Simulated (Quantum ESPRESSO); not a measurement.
Crystal: SiO2.

```xyz
6
Lattice="-2.4773 2.4773 3.6557 2.4773 -2.4773 3.6557 2.4773 2.4773 -3.6557" Properties=species:S:1:pos:R:3 pbc="T T T"
Si    0.0000    2.4773    1.8278
Si    0.0000    0.0000    0.0000
O    -0.4795    3.7159    0.9139
O    -1.2386    1.9978    2.7418
O     1.2386    2.9568    2.7418
O     0.4795    1.2386    0.9139
```

The cell comes from a database or a generator and needn't be the stable form of this composition.

```yaml
Program: Quantum ESPRESSO 7.5
Task: Wannier functions
Functional: PBE
Potentials_or_basis: GBRV 1.5 PBE
Cutoff: 612 eV
Density_cutoff: 4898 eV
k_mesh: 5 × 5 × 5
Occupations: fermi-dirac, width 0.05 eV
Spin: no spin polarisation
Mixing_beta: 0.5
Most_SCF_iterations: 120
SCF_threshold: 1.2e-09 Ry
k_mesh_for_the_Wannier_functions: 5 × 5 × 5
Projections: Si sp, O sp
```

Start: atomic projections with disentanglement, frozen window up to 6.0 eV over the reference level; the lowest 4 bands are left out. The reference level is the Fermi level, or the middle of the gap.

Question: With atomic projections with disentanglement, how many functions result, how localised are they, and how well do they interpolate the bands?

Answer: 24 functions with spreads from 0.58 to 1.90 Å², 22.6 Å² in all; they miss the direct bands by 1 meV (root mean square).

Wannier functions:
| function | nearest atom | distance (Å) | spread (Å²) | on-site energy from the reference level (eV) |
| --- | --- | --- | --- | --- |
| 1 | 1 Si | 0.86 | 0.98 | 6.62 |
| 2 | 1 Si | 0.86 | 0.98 | 6.62 |
| 3 | 1 Si | 0.86 | 0.98 | 6.62 |
| 4 | 1 Si | 0.86 | 0.98 | 6.62 |
| 5 | 2 Si | 0.86 | 0.98 | 6.62 |
| 6 | 2 Si | 0.86 | 0.98 | 6.62 |
| 7 | 2 Si | 0.86 | 0.98 | 6.62 |
| 8 | 2 Si | 0.86 | 0.98 | 6.62 |
| 9 | 3 O | 1.88 | 1.90 | 9.47 |
| 10 | 3 O | 0.03 | 0.60 | -4.22 |
| 11 | 3 O | 0.05 | 0.58 | -3.17 |
| 12 | 3 O | 0.02 | 0.59 | -4.95 |
| 13 | 4 O | 1.88 | 1.90 | 9.47 |
| 14 | 4 O | 0.03 | 0.60 | -4.22 |
| 15 | 4 O | 0.02 | 0.59 | -4.95 |
| 16 | 4 O | 0.05 | 0.58 | -3.17 |
| 17 | 5 O | 1.88 | 1.90 | 9.47 |
| 18 | 5 O | 0.03 | 0.60 | -4.22 |
| 19 | 5 O | 0.02 | 0.59 | -4.95 |
| 20 | 5 O | 0.05 | 0.58 | -3.17 |
| 21 | 6 O | 1.88 | 1.90 | 9.47 |
| 22 | 6 O | 0.03 | 0.60 | -4.22 |
| 23 | 6 O | 0.05 | 0.58 | -3.17 |
| 24 | 6 O | 0.02 | 0.59 | -4.95 |

Parts of the spread (Å²): invariant 21.89, diagonal 0.001, off-diagonal 0.66, total 22.55. Against the direct bands the interpolation misses by 1 meV (root mean square) and 4 meV at most, for states up to 1 eV over the reference level.

Time and hardware: the Quantum ESPRESSO run behind this (6 atoms in its input) took 18 min on one thread of Arm Neoverse V1. The host was shared with other jobs, which can slow a run.
